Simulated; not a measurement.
**What DFT gives for YSi2**

```xyz
3
Lattice="3.8899 0.0000 0.0000 -1.9449 3.3687 0.0000 0.0000 0.0000 4.2047" Properties=species:S:1:pos:R:3 pbc="T T T"
Y     0.0000    0.0000    0.0000
Si   -0.0002    2.2459    2.1024
Si    1.9447    1.1228    2.1024
```

Level: PBE, no spin polarisation; 420 eV; 10×10×8 Γ-centred mesh; fermi-dirac occupations (width 0.1 eV); the program, fixed geometry.

- Stress: The pressure is 6.4 GPa (compression positive), so with the atoms held at these fractions the cell would first expand. The principal stresses -3.0, 11.1, 11.1 GPa differ, so its shape would change too.
- Charges: Bader charges in e: Y +1.49, Si -0.75. In the mean Y gives up most and Si takes most.
- Electronic structure: It is a metal, with about 1.9 states/eV a cell as the mean within 0.25 eV of the Fermi level, mostly Y d (38 %), Si p (38 %) and Si s (14 %).
- Formation energy: -0.46 eV an atom against the elements' usual phases (free molecules for gases, crystals otherwise, with no correction for O₂ or N₂), so it is bound against them; other compounds may still compete. Relaxing would lower it.

Origin: a database entry at a rescaled volume.

Timing: the run behind this (3 atoms in its input) took 16 s on one thread (processor not recorded). The program was a development build.
